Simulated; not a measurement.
LiAlO2: input, output and frames of a trajectory

All numbers below come from an electronic-structure code, DFT PBE, scalar-relativistic, plane waves, PAW. The runs took a 420 eV cutoff, a shifted (0.5, 0.5, 0.5 steps) 2×2×2 mesh and Fermi–Dirac smearing (0.039 eV). The mesh is coarse. No spin polarisation.

16 atoms, starting at 1.01 times the perfect crystal's volume (space group R-3m, the cell as given, not relaxed at this level); Nosé–Hoover thermostat at 450 K, fixed cell; 150 steps of 0.75 fs. The run is short and not equilibrated.

The calculation finished and met its thresholds.

It took 40 s on 4 threads of AMD EPYC 9R45 (Zen 5) (shared host), peak memory 0.49 GiB.

Command:
```bash
dft run input.yaml --threads 4 --pin off --max-ram 5120MiB --backend cpu --events-out ev --progress --plain --runs-dir out
```

Input:
```yaml
crystal:
  lattice:
    - [2.8025116932, 4.8540926415, 0.0]
    - [-2.8025116932, 4.8540926415, 0.0]
    - [0.0, 3.236061761, 4.7213034765]
  atoms:
    - { symbol: Li, position: [0.0, 0.0, 0.0] }
    - { symbol: Li, position: [0.0, 0.5, 0.0] }
    - { symbol: Li, position: [0.5, 0.0, 0.0] }
    - { symbol: Li, position: [0.5, 0.5, 0.0] }
    - { symbol: Al, position: [0.5, 0.5, 0.5] }
    - { symbol: Al, position: [0.5, 0.0, 0.5] }
    - { symbol: Al, position: [0.0, 0.5, 0.5] }
    - { symbol: Al, position: [0.0, 0.0, 0.5] }
    - { symbol: O, position: [0.76139328, 0.76139328, 0.71582016] }
    - { symbol: O, position: [0.76139328, 0.26139328, 0.71582016] }
    - { symbol: O, position: [0.26139328, 0.76139328, 0.71582016] }
    - { symbol: O, position: [0.26139328, 0.26139328, 0.71582016] }
    - { symbol: O, position: [0.23860672, 0.23860672, 0.28417984] }
    - { symbol: O, position: [0.23860672, 0.73860672, 0.28417984] }
    - { symbol: O, position: [0.73860672, 0.23860672, 0.28417984] }
    - { symbol: O, position: [0.73860672, 0.73860672, 0.28417984] }
basis:
  ecutwfc: 420
kpoints:
  mp_grid: { grid: [2, 2, 2], shift: [0.5, 0.5, 0.5] }
hamiltonian:
  xc: pbe
scf:
  occupations: { method: fermi_dirac, width: 0.0388 }
  lower_state_search: "off"
  convergence: { dr2_threshold: 1.0e-07 }
output:
  forces: true
  stress: true
md:
  timestep: 0.75
  n_steps: 150
  ensemble: nvt_nose_hoover
  temperature: 450.0
  initial_velocities: maxwell_boltzmann
  seed: 57496
```

Output (its end):
```
...
SCF converged after 6 iterations
Free energy (F): -7531.297625 eV
Harris-Foulkes:  -7531.297625 eV  (|F-HF|=1.53e-8)
Internal energy: -7531.297625 eV  (E = F + TS)
E sigma→0 (E₀):  -7531.297625 eV
Fermi energy:    10.082467 eV
--- Per-component energies (eV) ---
  E_band       = -261.088127
  E_kinetic    = 1634.256473
  E_local      = -3006.770405  (includes V_loc(G=0)·N_el)
  E_nonlocal   = 288.421128
  E_hartree    = 1065.030772
  E_xc         = -811.594048
  E_vxc        = -950.542151  (∫ρ·V_xc dr)
  E_paw        = -3222.948424  (= ΣΔE_a)
  E_vpaw       = -356.543362  (= ΣTr[D̂ρ^β])
  E_aug_tail   = 0.020168  (compensation charges beyond the density's cutoff)
  E_ewald      = -3477.713288
  E_smearing   = -0.000000  (= −TS)
  E_closure    = -0.000000  (closes the sum)
  Σ components = -7531.297625   (vs F -7531.297625, Δ=0.00e0)
--- Forces (eV/Å), atoms counted from 1 ---
  atom   1  Li     0.13834806     0.23629046     0.36797270
  atom   2  Li    -0.04673009    -0.06744563    -0.05609913
  atom   3  Li     0.05267932    -0.06850533     0.20300621
  atom   4  Li     0.04967316     0.28756294     0.11680595
  atom   5  Al    -0.54535938     0.73768699    -0.72224426
  atom   6  Al    -1.03319701    -0.36630493    -0.25479026
  atom   7  Al     0.59339428    -0.65863516     0.20182321
  atom   8  Al     0.47472809    -0.30859586    -0.34271847
  atom   9  O      0.73299718     1.50124833     0.79029340
  atom  10  O     -0.60503479     0.34428564     0.27973713
  atom  11  O      0.04109071    -0.46645395     0.76687860
  atom  12  O      0.28486011    -1.03887165     0.08394099
  atom  13  O     -0.58495995     0.22769919    -0.10692601
  atom  14  O      0.25307113    -0.02263052    -0.87821343
  atom  15  O     -0.01747472    -0.47909350    -0.23107448
  atom  16  O      0.21192323     0.14177407    -0.21833798
  max |Σ_I F_I| component: 5.42e-5 eV/Å
--- Stress (GPa, compression-positive) ---
        6.926877       0.120102       0.856297
        0.120105       6.597891       0.646927
        0.856293       0.646928       7.705399
  P = ⅓ Tr σ = 7.0767 GPa (70.767 kbar)
--- MD trajectory: 150 steps, t = 0.0 → 112.5 fs ---
  final state: T = 380.8 K   F+E_penalty+E_count = -7531.29762532 eV   E_kin = 0.738301 eV
  conserved energy: peak-to-peak 6.503e-4 eV (4.064e-5 eV/atom) over 112.5 fs
```

Frames along the run (Å, eV/Å; dE is the potential energy from the first frame):

```xyz
16
Lattice="2.803 4.854 0.000 -2.803 4.854 0.000 0.000 3.236 4.721" Properties=species:S:1:pos:R:3:forces:R:3 pbc="T T T" time_fs=0.00 dE_eV=0.0000 T_K=450
Li    0.000    0.000    0.000    0.000    0.000    0.000
Li   -1.401    2.427    0.000    0.000    0.000    0.000
Li    1.401    2.427    0.000    0.000    0.000    0.000
Li    0.000    4.854    0.000    0.000    0.000    0.000
Al    0.000    6.472    2.361    0.000    0.000    0.000
Al    1.401    4.045    2.361    0.000    0.000    0.000
Al   -1.401    4.045    2.361    0.000    0.000    0.000
Al    0.000    1.618    2.361    0.000    0.000    0.000
O     0.000    9.708    3.380    0.000   -0.003    0.224
O     1.401    7.281    3.380    0.000   -0.003    0.224
O    -1.401    7.281    3.380    0.000   -0.003    0.224
O     0.000    4.854    3.380    0.000   -0.003    0.224
O     0.000    3.236    1.342    0.000    0.003   -0.224
O    -1.401    5.663    1.342    0.000    0.003   -0.224
O     1.401    5.663    1.342    0.000    0.003   -0.224
O     0.000    8.090    1.342    0.000    0.003   -0.224
16
Lattice="2.803 4.854 0.000 -2.803 4.854 0.000 0.000 3.236 4.721" Properties=species:S:1:pos:R:3:forces:R:3 pbc="T T T" time_fs=9.00 dE_eV=0.3552 T_K=267
Li   -0.044    0.083   -0.067    0.134   -0.269    0.334
Li   -1.358    2.449   -0.011   -0.108    0.065   -0.011
Li    1.513    2.436   -0.006   -0.219    0.065   -0.060
Li   -0.047    4.814   -0.043    0.080    0.018    0.121
Al   -0.007    6.466    2.307    0.251   -0.396    0.663
Al    1.367    4.046    2.373    1.124    0.007    0.387
Al   -1.425    4.042    2.406   -0.143    0.472   -0.481
Al    0.006    1.638    2.323   -0.159   -0.163    0.632
O    -0.039    9.673    3.450    0.497    0.291   -0.559
O     1.411    7.303    3.313    0.264   -0.623    1.030
O    -1.362    7.258    3.379   -0.662    0.095    0.201
O     0.014    4.864    3.433   -0.388    0.176   -0.389
O     0.040    3.324    1.370   -0.761   -0.928   -0.694
O    -1.462    5.674    1.356    0.755   -0.455   -0.243
O     1.447    5.607    1.342   -0.490    0.690   -0.263
O     0.023    8.022    1.353   -0.176    0.954   -0.669
16
Lattice="2.803 4.854 0.000 -2.803 4.854 0.000 0.000 3.236 4.721" Properties=species:S:1:pos:R:3:forces:R:3 pbc="T T T" time_fs=17.25 dE_eV=0.6999 T_K=90
Li   -0.073    0.133   -0.096    0.195   -0.457    0.537
Li   -1.329    2.476   -0.022   -0.150    0.081    0.071
Li    1.594    2.451   -0.016   -0.481    0.146   -0.009
Li   -0.083    4.778   -0.070    0.185    0.030    0.284
Al   -0.007    6.452    2.274    0.352   -0.420    0.951
Al    1.362    4.047    2.392    1.177   -0.003    0.287
Al   -1.449    4.049    2.436    0.085    0.399   -0.852
Al    0.007    1.652    2.304   -0.234   -0.034    0.665
O    -0.055    9.653    3.492    0.704    0.233   -1.023
O     1.429    7.299    3.293    0.117   -0.670    1.155
O    -1.353    7.241    3.386   -0.792    0.252   -0.143
O     0.012    4.879    3.467   -0.376    0.114   -0.871
O     0.047    3.368    1.368   -0.900   -1.315   -0.506
O    -1.489    5.666    1.359    1.054   -0.464   -0.157
O     1.469    5.584    1.333   -0.673    0.919    0.013
O     0.038    7.998    1.337   -0.261    1.190   -0.401
16
Lattice="2.803 4.854 0.000 -2.803 4.854 0.000 0.000 3.236 4.721" Properties=species:S:1:pos:R:3:forces:R:3 pbc="T T T" time_fs=26.25 dE_eV=0.5932 T_K=147
Li   -0.083    0.140   -0.073    0.188   -0.428    0.431
Li   -1.312    2.513   -0.025   -0.147   -0.006    0.160
Li    1.632    2.482   -0.028   -0.598    0.125    0.030
Li   -0.102    4.743   -0.069    0.262    0.089    0.352
Al    0.003    6.426    2.263    0.271    0.195    0.769
Al    1.386    4.048    2.419    0.172   -0.180   -0.470
Al   -1.472    4.067    2.446    0.708   -0.361   -0.892
Al    0.003    1.667    2.300    0.006   -0.045    0.247
O    -0.041    9.641    3.492    0.401    0.208   -0.902
O     1.452    7.267    3.322   -0.442    0.017    0.612
O    -1.377    7.234    3.387   -0.362    0.435   -0.441
O    -0.006    4.899    3.465   -0.036   -0.265   -0.882
O     0.017    3.357    1.345   -0.162   -1.020    0.207
O    -1.471    5.638    1.355    0.611    0.086   -0.045
O     1.462    5.598    1.323   -0.532    0.579    0.309
O     0.041    8.022    1.305   -0.342    0.572    0.515
16
Lattice="2.803 4.854 0.000 -2.803 4.854 0.000 0.000 3.236 4.721" Properties=species:S:1:pos:R:3:forces:R:3 pbc="T T T" time_fs=34.50 dE_eV=0.4419 T_K=231
Li   -0.075    0.105   -0.011    0.134   -0.228    0.109
Li   -1.312    2.546   -0.015   -0.172   -0.187    0.063
Li    1.609    2.522   -0.036   -0.452   -0.095    0.056
Li   -0.095    4.720   -0.036    0.251    0.217    0.199
Al    0.018    6.407    2.272   -0.076    0.762    0.570
Al    1.414    4.044    2.434   -0.540   -0.152   -0.823
Al   -1.476    4.075    2.432    1.140   -0.813   -0.637
Al   -0.001    1.679    2.303    0.148   -0.366    0.094
O    -0.012    9.640    3.455   -0.169    0.415   -0.291
O     1.456    7.236    3.376   -0.743    0.531   -0.058
O    -1.415    7.246    3.371    0.267    0.396   -0.224
O    -0.025    4.907    3.426    0.311   -0.632   -0.327
O    -0.020    3.303    1.331    0.366   -0.414    0.384
O    -1.428    5.615    1.349   -0.033    0.606   -0.192
O     1.434    5.637    1.326   -0.077    0.014    0.215
O     0.029    8.071    1.294   -0.356   -0.055    0.862
16
Lattice="2.803 4.854 0.000 -2.803 4.854 0.000 0.000 3.236 4.721" Properties=species:S:1:pos:R:3:forces:R:3 pbc="T T T" time_fs=43.50 dE_eV=0.4094 T_K=257
Li   -0.051    0.043    0.070    0.064    0.037   -0.256
Li   -1.331    2.561    0.003   -0.236   -0.385   -0.164
Li    1.537    2.554   -0.038   -0.186   -0.415    0.142
Li   -0.060    4.719    0.022    0.173    0.381   -0.079
Al    0.032    6.407    2.299   -0.609    1.010    0.450
Al    1.431    4.037    2.429   -0.682    0.207   -0.565
Al   -1.451    4.063    2.401    0.810   -0.513   -0.069
Al   -0.002    1.680    2.310    0.108   -1.040    0.395
O     0.014    9.658    3.401   -0.418    0.635    0.247
O     1.428    7.226    3.433   -0.536    0.664   -0.676
O    -1.444    7.276    3.345    0.706   -0.061    0.397
O    -0.031    4.888    3.369    0.475   -0.627    0.403
O    -0.045    3.227    1.330    0.440    0.507   -0.057
O    -1.382    5.616    1.333   -0.477    0.635   -0.321
O     1.401    5.680    1.338    0.460   -0.475   -0.187
O     0.001    8.122    1.319   -0.092   -0.559    0.339
16
Lattice="2.803 4.854 0.000 -2.803 4.854 0.000 0.000 3.236 4.721" Properties=species:S:1:pos:R:3:forces:R:3 pbc="T T T" time_fs=51.75 dE_eV=0.3819 T_K=282
Li   -0.022   -0.012    0.121    0.022    0.243   -0.491
Li   -1.371    2.539    0.004   -0.200   -0.423   -0.217
Li    1.449    2.546   -0.027    0.005   -0.515    0.143
Li   -0.010    4.754    0.069    0.048    0.411   -0.280
Al    0.030    6.431    2.335   -0.771    0.682    0.188
Al    1.430    4.035    2.410   -0.507    0.498   -0.108
Al   -1.407    4.039    2.369   -0.071    0.111    0.366
Al    0.000    1.657    2.327    0.115   -1.141    0.499
O     0.021    9.702    3.358   -0.174    0.488    0.436
O     1.379    7.244    3.459   -0.002    0.426   -0.838
O    -1.444    7.302    3.336    0.581   -0.577    0.754
O    -0.018    4.844    3.332    0.311   -0.068    0.711
O    -0.050    3.174    1.328    0.284    0.991   -0.365
O    -1.357    5.644    1.305   -0.515    0.217   -0.045
O     1.387    5.701    1.342    0.441   -0.545   -0.315
O    -0.029    8.148    1.357    0.432   -0.795   -0.438
16
Lattice="2.803 4.854 0.000 -2.803 4.854 0.000 0.000 3.236 4.721" Properties=species:S:1:pos:R:3:forces:R:3 pbc="T T T" time_fs=60.75 dE_eV=0.3481 T_K=315
Li    0.013   -0.049    0.127   -0.009    0.269   -0.523
Li   -1.436    2.470   -0.015   -0.006   -0.222   -0.010
Li    1.352    2.483    0.000    0.124   -0.281    0.045
Li    0.050    4.836    0.092   -0.131    0.192   -0.355
Al    0.008    6.476    2.380   -0.424   -0.008   -0.343
Al    1.416    4.045    2.385   -0.094    0.169    0.025
Al   -1.360    4.015    2.342   -0.801    0.428    0.300
Al    0.005    1.602    2.357    0.064    0.295   -0.241
O     0.021    9.770    3.333    0.057   -0.535    0.738
O     1.325    7.283    3.450    0.722   -0.013   -0.513
O    -1.417    7.305    3.359    0.003   -0.565    0.516
O     0.009    4.793    3.322   -0.162    0.715    0.704
O    -0.042    3.160    1.311    0.212    0.691   -0.019
O    -1.354    5.684    1.273   -0.294   -0.305    0.502
O     1.390    5.700    1.334    0.043   -0.343   -0.058
O    -0.042    8.140    1.380    0.698   -0.487   -0.768
16
Lattice="2.803 4.854 0.000 -2.803 4.854 0.000 0.000 3.236 4.721" Properties=species:S:1:pos:R:3:forces:R:3 pbc="T T T" time_fs=69.00 dE_eV=0.5095 T_K=246
Li    0.045   -0.058    0.081   -0.059    0.118   -0.343
Li   -1.497    2.384   -0.034    0.228    0.116    0.240
Li    1.272    2.396    0.029    0.215    0.083   -0.091
Li    0.094    4.931    0.078   -0.277   -0.153   -0.329
Al   -0.023    6.519    2.414    0.186   -0.601   -0.674
Al    1.400    4.059    2.361    0.323   -0.341   -0.145
Al   -1.335    4.002    2.325   -0.929    0.460    0.026
Al    0.012    1.558    2.379   -0.177    1.869   -1.039
O     0.023    9.810    3.340   -0.026   -1.801    0.961
O     1.305    7.320    3.419    1.160   -0.352   -0.068
O    -1.392    7.285    3.403   -0.553   -0.040   -0.019
O     0.030    4.774    3.343   -0.506    0.960    0.419
O    -0.025    3.176    1.294    0.256    0.303    0.454
O    -1.363    5.709    1.264   -0.093   -0.635    0.857
O     1.397    5.684    1.323   -0.073   -0.122    0.237
O    -0.027    8.113    1.371    0.325    0.136   -0.487
16
Lattice="2.803 4.854 0.000 -2.803 4.854 0.000 0.000 3.236 4.721" Properties=species:S:1:pos:R:3:forces:R:3 pbc="T T T" time_fs=78.00 dE_eV=0.5394 T_K=244
Li    0.073   -0.055   -0.006   -0.171   -0.052   -0.024
Li   -1.542    2.301   -0.031    0.411    0.452    0.288
Li    1.207    2.309    0.052    0.360    0.415   -0.251
Li    0.114    5.021    0.028   -0.322   -0.474   -0.196
Al   -0.053    6.550    2.434    0.856   -1.014   -0.542
Al    1.390    4.067    2.332    0.445   -0.316    0.077
Al   -1.332    4.002    2.307   -0.756    0.618    0.048
Al    0.014    1.556    2.379   -0.492    1.325   -0.384
O     0.023    9.778    3.388   -0.276   -1.206   -0.080
O     1.334    7.344    3.381    0.955   -0.681    0.178
O    -1.389    7.261    3.450   -0.645    0.432   -0.601
O     0.030    4.796    3.384   -0.414    0.608   -0.224
O     0.007    3.209    1.295    0.223   -0.042    0.565
O    -1.378    5.709    1.293    0.013   -0.648    0.768
O     1.402    5.661    1.322    0.035    0.160    0.351
O     0.004    8.087    1.338   -0.221    0.424    0.026
16
Lattice="2.803 4.854 0.000 -2.803 4.854 0.000 0.000 3.236 4.721" Properties=species:S:1:pos:R:3:forces:R:3 pbc="T T T" time_fs=86.25 dE_eV=0.5164 T_K=270
Li    0.083   -0.057   -0.092   -0.297   -0.070    0.301
Li   -1.544    2.265   -0.001    0.364    0.532    0.041
Li    1.181    2.265    0.050    0.501    0.494   -0.224
Li    0.101    5.060   -0.037   -0.221   -0.738    0.177
Al   -0.060    6.554    2.439    1.007   -1.066   -0.200
Al    1.392    4.066    2.306    0.474   -0.019    0.605
Al   -1.349    4.017    2.291   -0.455    0.578    0.407
Al    0.004    1.588    2.369   -0.431    0.135    0.465
O     0.011    9.696    3.432   -0.323    0.098   -1.044
O     1.402    7.339    3.352    0.128   -0.647    0.234
O    -1.411    7.255    3.470   -0.077    0.465   -0.949
O     0.012    4.843    3.415   -0.143    0.104   -0.592
O     0.045    3.238    1.319   -0.139   -0.331    0.124
O    -1.393    5.681    1.352    0.024   -0.163    0.087
O     1.407    5.646    1.335    0.030    0.440    0.129
O     0.026    8.080    1.308   -0.441    0.187    0.440
16
Lattice="2.803 4.854 0.000 -2.803 4.854 0.000 0.000 3.236 4.721" Properties=species:S:1:pos:R:3:forces:R:3 pbc="T T T" time_fs=95.25 dE_eV=0.6212 T_K=232
Li    0.063   -0.064   -0.154   -0.285    0.050    0.562
Li   -1.510    2.280    0.035    0.154    0.365   -0.244
Li    1.207    2.268    0.025    0.510    0.375   -0.032
Li    0.064    5.023   -0.089   -0.090   -0.804    0.582
Al   -0.041    6.529    2.439    0.571   -0.699   -0.182
Al    1.407    4.064    2.294    0.375    0.047    0.876
Al   -1.380    4.048    2.286    0.012   -0.126    0.829
Al   -0.018    1.628    2.367    0.433   -0.701    0.262
O    -0.016    9.608    3.436   -0.043    0.997   -0.927
O     1.481    7.306    3.332   -1.221    0.039    0.604
O    -1.438    7.269    3.450    0.635    0.244   -0.690
O    -0.014    4.900    3.423    0.144   -0.474   -0.331
O     0.079    3.256    1.350   -0.761   -0.348   -0.581
O    -1.408    5.646    1.420   -0.009    0.731   -0.995
O     1.414    5.650    1.354   -0.125    0.490   -0.264
O     0.031    8.080    1.294   -0.302   -0.186    0.531
16
Lattice="2.803 4.854 0.000 -2.803 4.854 0.000 0.000 3.236 4.721" Properties=species:S:1:pos:R:3:forces:R:3 pbc="T T T" time_fs=103.50 dE_eV=0.6178 T_K=246
Li    0.016   -0.067   -0.159   -0.059    0.154    0.579
Li   -1.460    2.332    0.049    0.025    0.160   -0.233
Li    1.280    2.308   -0.002    0.337    0.179    0.133
Li    0.018    4.912   -0.085   -0.033   -0.318    0.458
Al   -0.009    6.489    2.433   -0.033    0.053   -0.568
Al    1.430    4.063    2.304   -0.286   -0.237    0.400
Al   -1.409    4.074    2.301    0.384   -0.741    0.771
Al   -0.027    1.650    2.372    1.139   -0.914   -0.381
O    -0.042    9.566    3.401    0.439    1.301    0.093
O     1.506    7.274    3.339   -1.810    0.578    0.954
O    -1.440    7.294    3.402    0.671   -0.036    0.100
O    -0.033    4.934    3.418    0.318   -0.999    0.141
O     0.081    3.260    1.357   -0.944    0.020   -0.728
O    -1.422    5.641    1.444    0.056    0.945   -1.493
O     1.416    5.673    1.363   -0.210    0.098   -0.429
O     0.023    8.073    1.302    0.005   -0.241    0.202
16
Lattice="2.803 4.854 0.000 -2.803 4.854 0.000 0.000 3.236 4.721" Properties=species:S:1:pos:R:3:forces:R:3 pbc="T T T" time_fs=112.50 dE_eV=0.3883 T_K=381
Li   -0.042   -0.053   -0.104    0.138    0.236    0.368
Li   -1.401    2.406    0.040   -0.047   -0.067   -0.056
Li    1.398    2.372   -0.019    0.053   -0.069    0.203
Li   -0.036    4.756   -0.033    0.050    0.288    0.117
Al    0.027    6.445    2.411   -0.545    0.738   -0.722
Al    1.447    4.055    2.325   -1.033   -0.366   -0.255
Al   -1.432    4.085    2.338    0.593   -0.659    0.202
Al   -0.010    1.650    2.369    0.475   -0.309   -0.343
O    -0.052    9.580    3.367    0.733    1.501    0.790
O     1.457    7.264    3.387   -0.605    0.344    0.280
O    -1.413    7.318    3.353    0.041   -0.466    0.767
O    -0.040    4.926    3.416    0.285   -1.039    0.084
O     0.040    3.264    1.334   -0.585    0.228   -0.107
O    -1.435    5.674    1.405    0.253   -0.023   -0.878
O     1.409    5.702    1.353   -0.017   -0.479   -0.231
O     0.014    8.055    1.320    0.212    0.142   -0.218
```